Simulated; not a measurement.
TiClO:

```
CELL_PARAMETERS angstrom
3.38000 0.00000 0.00000
0.00000 3.79000 0.00000
0.00000 0.00000 8.03000
ATOMIC_POSITIONS crystal
Ti 0.50000 0.00000 0.87800
Ti 0.00000 0.50000 0.12200
Cl 0.00000 0.00000 0.68000
Cl 0.50000 0.50000 0.32000
O 0.00000 0.00000 0.06500
O 0.50000 0.50000 0.93500
```

| Property | Result |
| --- | --- |
| Program | unnamed code |
| Task | relaxation of cell and atoms |
| Functional | PBE |
| Potentials or basis | built-in PAW |
| Cutoff | 420 eV (not typed: the program's choice for these potentials) |
| k mesh | 6 × 5 × 3 |
| Occupations | fermi-dirac, width 0.05 eV |
| Spin | no spin polarisation |
| Hubbard terms | Ti d U = 3 eV |

At the start: volume 17.14 Å³/atom.

**Question.** Where does the relaxation end?

**Answer.** It ends after 17 steps and the volume is 18.95 Å³/atom (+10.5 %); space group Pmmn (No. 59, to 0.05 Å).

The path:
```
step  energy change (eV)  largest force (eV/Å)  volume (Å³)
   1              0.0000                1.5829       102.87
   2             -0.3528                0.2397       101.72
   3             -0.3889                0.1303       105.16
   4             -0.3921                0.0270       105.66
   5             -0.3927                0.0048       105.39
   6             -0.3926                0.0064       105.44
   7             -0.4142                0.0083       105.44
   8             -0.4190                0.0067       107.31
   9             -0.4174                0.0109       109.78
  10             -0.4170                0.0048       110.06
  11             -0.4279                0.0047       110.06
  12             -0.4272                0.0087       111.44
  13             -0.4258                0.0029       112.41
  14             -0.4301                0.0028       112.41
  15             -0.4291                0.0010       113.34
  16             -0.4286                0.0009       113.70
  17             -0.4305                0.0009       113.70
```

Final structure:
```yaml
crystal:
  lattice:
    - [3.14997, 0.00000, 0.00000]
    - [0.00000, 3.83123, 0.00000]
    - [0.00000, 0.00000, 9.42122]
  atoms:
    - { symbol: Ti, position: [0.50000, 0.00000, 0.89032] }
    - { symbol: Ti, position: [0.00000, 0.50000, 0.10968] }
    - { symbol: Cl, position: [0.00000, 0.00000, 0.69882] }
    - { symbol: Cl, position: [0.50000, 0.50000, 0.30118] }
    - { symbol: O, position: [0.00000, 0.00000, 0.05662] }
    - { symbol: O, position: [0.50000, 0.50000, 0.94338] }
```

Caveat: the plane-wave basis is chosen anew once the cell has moved, so the energies of steps on either side of that aren't comparable; this functional lacks dispersion, which binds the layers, so the pressure and a relaxed spacing across them are unreliable; U without spin polarisation on a metal has little footing.

Cost: the PBE+U cell relaxation behind this (6 atoms in its input) took 66 s of wall time on 2 threads of Arm Neoverse V1, with a peak memory of 0.48 GiB. Launch command: `dft run input.yaml --threads 2 --pin off --max-ram 5632MiB --backend cpu --events-out ev --progress --plain --runs-dir out`. The host was shared, and the program was a development build.
